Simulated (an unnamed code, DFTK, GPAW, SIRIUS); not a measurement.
**One calculation of YN, 4 ways**

```xyz
2
Lattice="0.0000 2.4385 2.4385 2.4385 0.0000 2.4385 2.4385 2.4385 0.0000" Properties=species:S:1:pos:R:3 pbc="T T T"
Y     0.0000    0.0000    0.0000
N     2.4385    2.4385    2.4385
```

Alike in all runs: task single point; functional PBEsol; k mesh 9 × 9 × 9; occupations fermi-dirac, width 0.05 eV; no spin polarisation; no spin-orbit coupling. Pressure is positive in compression and, in plane waves, holds the error of the finite cutoff.

```csv
program and potentials,plane-wave cutoff (eV),notes,pressure (GPa)
"DFTK, PseudoDojo SR PBEsol 0.4.1 standard (PBEsol)",1143,-,-2.10
"SIRIUS, PseudoDojo 0.4.1 PBEsol standard (scalar relativistic)",1152,-,-2.10
"GPAW, PAW data sets generated for this functional",800,-,-3.22
"unnamed code, all-electron LAPW, scalar-relativistic",-,-,-2.08
```

The pressure spans -3.22 (GPAW, PAW data sets generated for this functional) to -2.08 GPa (unnamed code, all-electron LAPW, scalar-relativistic), with all-electron results at -2.08.

The functional is the same throughout but for its coding, so the spread measures potentials, basis and numerics; runs on potential files found faulty are left out.

Wall times with 2 atoms in the input: PBEsol single point in the unnamed code, 6.4 s, on one thread. Time covers all that its run computed. The hosts were shared, so the times are rough. The unnamed code was a development build.
